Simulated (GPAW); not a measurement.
Runs of GPAW 26.7.0 on CoO. It takes space group Fm-3m (No. 225, cubic). Conventional cell: a = 4.263 Å, b = 4.263 Å, c = 4.263 Å, α = 90.00°, β = 90.00°, γ = 90.00°. Co (site symmetry m-3m) is surrounded by 6 O at 2.13 Å. O (site symmetry m-3m) is surrounded by 6 Co at 2.13 Å. 

| task | level | potentials or basis | U | cell | k mesh | smearing | optimizer | fmax | max steps | convergence | band path | gap on the mesh (eV) | pressure (GPa) | moment (μB) | relaxed volume (Å³/atom) |
| --- | --- | --- | --- | --- | --- | --- | --- | --- | --- | --- | --- | --- | --- | --- | --- |
| relaxation of cell and atoms | LDA | the program's PAW data sets (release 1.2.1) made for this functional, pw | - | relaxed | 11 × 11 × 11 | fermi-dirac 0.05 eV | BFGS | 0.02 eV/Å | 40 | density=1e-05 forces=0.0001 | - | none | 0.2 | (b) | 8.53 |
| relaxation of cell and atoms | PBEsol | PAW data sets generated in the run's folder for this functional, pw | - | relaxed | 9 × 9 × 9 | fermi-dirac 0.05 eV | BFGS | 0.02 eV/Å | 60 | density=1e-05 forces=0.0001 | - | none | 0.3 | 2.76 | (c) |
| band structure | PBE+U | GPAW PAW data sets (gpaw-data 1.2.1), pw | Co d U = 5 eV | as given | 9 × 9 × 9 | fermi-dirac 0.05 eV | - | - | - | - | GXWKGLUWLK,UX | - | 2.0 | 3.00 | - |
| relaxation of cell and atoms | BLYP+D3(BJ) | PAW data sets generated in the run's folder for this functional, pw | - | relaxed | 11 × 11 × 11 | fermi-dirac 0.05 eV | BFGS | 0.02 eV/Å | 100 | density=1e-05 forces=0.0001 | - | none | 0.2 | 2.80 | 9.65 |
| band structure | PBEsol+U | PAW data sets generated in the run's folder for this functional, pw | Co d U = 2 eV | as given | 11 × 11 × 11 | fermi-dirac 0.05 eV | - | - | - | - | GXWKGLUWLK,UX | - | -8.5 | 3.00 | - |
| band structure | RPBE | the program's PAW data sets (release 1.2.1) made for this functional, pw | - | as given | 11 × 11 × 11 | fermi-dirac 0.05 eV | - | - | - | - | GXWKGLUWLK,UX | - | 4.7 | 2.96 | - |
| single point | PBEsol | PAW data sets generated in the run's folder for this functional, pw | - | as given | 11 × 11 × 11 | fermi-dirac 0.05 eV | - | - | - | - | - | none | -10.0 | 2.96 | - |
| single point | PBE | GPAW PAW data sets (gpaw-data 1.2.1), pw | - | as given | 11 × 11 × 11 | gaussian 0.013 eV | - | - | - | - | - | none | -1.0 | 2.99 | - |
| single point | PBE | GPAW PAW data sets (gpaw-data 1.2.1), pw | - | as given | 11 × 11 × 11 | gaussian 0.028 eV | - | - | - | - | - | none | (a) | 2.98 | - |
| relaxation of cell and atoms | BLYP | PAW data sets generated in the run's folder for this functional, pw | - | relaxed | 11 × 11 × 11 | fermi-dirac 0.05 eV | BFGS | 0.05 eV/Å | 60 | density=1e-05 forces=0.0001 | - | none | 0.1 | 2.89 | 9.99 |
| band structure | PBEsol+U | PAW data sets generated in the run's folder for this functional, pw | Co d U = 8 eV | as given | 11 × 11 × 11 | fermi-dirac 0.05 eV | - | - | - | - | GXWKGLUWLK,UX | - | -4.8 | 3.00 | - |

Alike in all rows: spin collinear, ferromagnetic start; cutoff (eV) 800.

Question: Fill in the values left out.

Answer: (a) -1.1; (b) 2.21; (c) 9.09.

Caveats: a cell with one magnetic atom can't hold antiferromagnetic order, which such compounds often take; semilocal functionals often make such compounds metallic where correlation or magnetic order opens a gap, which also shifts bond lengths (some runs); each step starts from the last one's moments, so a moment once lost doesn't come back (some runs); the real-space grid changes only in steps as the cell moves (some runs); the volume moved by -12 % from the deposited cell, more than functionals usually miss (some runs); pairwise dispersion overbinds metals, which lowers pressure and volume (some runs).

A k mesh can miss the band edges.

A gap of «none» marks a metal or a gap under the smearing width.

Not every run made on this cell is shown here.

Run times: 11 timed runs behind this (inputs of 2 atoms) needed 18 s to 2.3 min of wall time each (median 62 s), on one thread of various AMD EPYC, Arm Neoverse and Intel Xeon processors. For example: PBE single point (2 runs), 18 to 33 s each; PBE+U band structure, 55 s; PBEsol cell relaxation, 61 s; BLYP cell relaxation, 76 s; LDA cell relaxation, 81 s; PBEsol+U band structure (2 runs), 1.9 to 2.3 min each. The times give a sense of scale, and aren't a controlled comparison. The hosts were shared with other jobs, which can slow a run.
